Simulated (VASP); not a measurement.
A run of VASP 6.6.1 is set up as follows.

File INCAR:

```
SYSTEM = MgB2H8
PREC = Accurate
ENCUT = 520
EDIFF = 1E-8
ISMEAR = -1
SIGMA = 0.02
LREAL = Auto
LASPH = .True.
NELM = 80
ALGO = Fast
ISIF = 2
LWAVE = .False.
LCHARG = .False.
GGA = PE
LEFG = .True.
NBANDS = 33
```

File KPOINTS:

```
regular mesh
0
Gamma
  5 5 5
  0 0 0
```

Contents of POSCAR:

```
MgB2H8
1.0
   -4.1216680000      4.1216680000      5.0276680000
    4.1216680000     -4.1216680000      5.0276680000
    4.1216680000      4.1216680000     -5.0276680000
Mg B H
2 4 16
Direct
    0.2500000000      0.7500000000      0.5000000000
    0.0000000000      0.0000000000      0.0000000000
    0.6188720000      0.8494645000      0.7694075000
    0.0800570000      0.8494645000      0.2305925000
    0.1505355000      0.3811280000      0.2305925000
    0.1505355000      0.9199430000      0.7694075000
    0.4799360000      0.7285950000      0.7513410000
    0.9772540000      0.7285950000      0.2486590000
    0.2714050000      0.5200640000      0.2486590000
    0.2714050000      0.0227460000      0.7513410000
    0.2721660000      0.9149580000      0.3572080000
    0.5577500000      0.9149580000      0.6427920000
    0.0850420000      0.7278340000      0.6427920000
    0.0850420000      0.4422500000      0.3572080000
    0.7182050000      0.0021820000      0.9670130000
    0.0351690000      0.7511920000      0.0329870000
    0.0351690000      0.0021820000      0.2839770000
    0.7182050000      0.7511920000      0.7160230000
    0.2488080000      0.2817950000      0.2839770000
    0.9978180000      0.9648310000      0.7160230000
    0.2488080000      0.9648310000      0.9670130000
    0.9978180000      0.2817950000      0.0329870000
```

Potentials or basis: VASP PAW PBE potentials, release 64 (Mg, B, H).

Run with:

```sh
$ cat potpaw_PBE.64/Mg/POTCAR potpaw_PBE.64/B/POTCAR potpaw_PBE.64/H/POTCAR > POTCAR
$ mpirun -np 1 vasp_std > vasp.out
```

**Question.** Predict the band gap on the k mesh.

**Answer.** 6.58 eV, direct.

**Question.** What does it give for the largest force?

**Answer.** 0.082 eV/Å.

Forces in eV/Å, atoms in the order of the input:
```
Mg   0.000  0.000  0.000
Mg   0.000  0.000  0.000
B    0.000 -0.078  0.027
B    0.000  0.078  0.027
B    0.078  0.000 -0.027
B   -0.078  0.000 -0.027
H    0.000  0.013 -0.020
H    0.000 -0.013 -0.020
H   -0.013  0.000  0.020
H    0.013  0.000  0.020
H    0.000 -0.026 -0.008
H    0.000  0.026 -0.008
H    0.026  0.000  0.008
H   -0.026  0.000  0.008
H    0.042  0.013  0.015
H   -0.042 -0.013  0.015
H    0.042 -0.013  0.015
H   -0.042  0.013  0.015
H   -0.013  0.042 -0.015
H    0.013 -0.042 -0.015
H    0.013  0.042 -0.015
H   -0.013 -0.042 -0.015
```

Caveat: an odd mesh through Γ misses points on the zone boundary, where band edges often lie. A hybrid or GW would open this gap; PBE tends to underestimate it.

Cost: the VASP run behind this (22 atoms in its input) took 4.8 min of wall time on one MPI rank of Intel Xeon 6975P-C (Granite Rapids). The host was shared with other jobs, which can slow a run.
